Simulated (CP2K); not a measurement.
Runs of CP2K 2026.2 on AlP. It takes space group F-43m (No. 216, cubic). The conventional cell has a = 5.451 Å, b = 5.451 Å, c = 5.451 Å, α = 90.00°, β = 90.00°, γ = 90.00°. P (site symmetry -43m) has 4 Al at 2.36 Å as nearest neighbours. Al (site symmetry -43m) is surrounded by 4 P at 2.36 Å. 

| level | D3 from the s-dftd3 library (D3_REFERENCE_CODE) | cutoff radius of the dispersion sum (A) | cutoff of the non-local correlation (Ry) | gap on the mesh (eV) | pressure (GPa) |
| --- | --- | --- | --- | --- | --- |
| r2SCAN | - | - | - | 2.02 | 0.7 |
| r2SCAN+D3(BJ)+ATM | yes | 20 | - | 2.02 | (b) |
| r2SCAN+rVV10 | - | - | 300 | 1.97 | 0.4 |
| r2SCAN+D4 | - | 20 | - | 2.02 | (a) |
| r2SCAN+D3(BJ) | yes | 20 | - | 2.02 | -0.5 |

Alike in all rows: task single point; potentials or basis POTENTIAL_UZH P GTH-SCAN-q5, Al GTH-SCAN-q3; TZVP-MOLOPT-SCAN-GTH basis; no spin polarisation; cell as given; k mesh 8 × 8 × 8; smearing fermi-dirac 0.05 eV.

Task: Fill in the values left out.

Result: (a) -0.2; (b) -0.3.

Caveats: the basis of atomic orbitals isn't converged, which shifts pressures, moduli and gaps.

A k mesh can miss the band edges.

Time and hardware: 5 timed runs behind this (inputs of 2 atoms) took 46 to 56 s of wall time each (median 46 s), on one thread of Arm Neoverse V2. Of these: r2SCAN single point, 46 s; r2SCAN+D3(BJ) single point, 46 s; r2SCAN+D4 single point, 46 s. This isn't a like-for-like benchmark. The hosts were shared with other jobs.
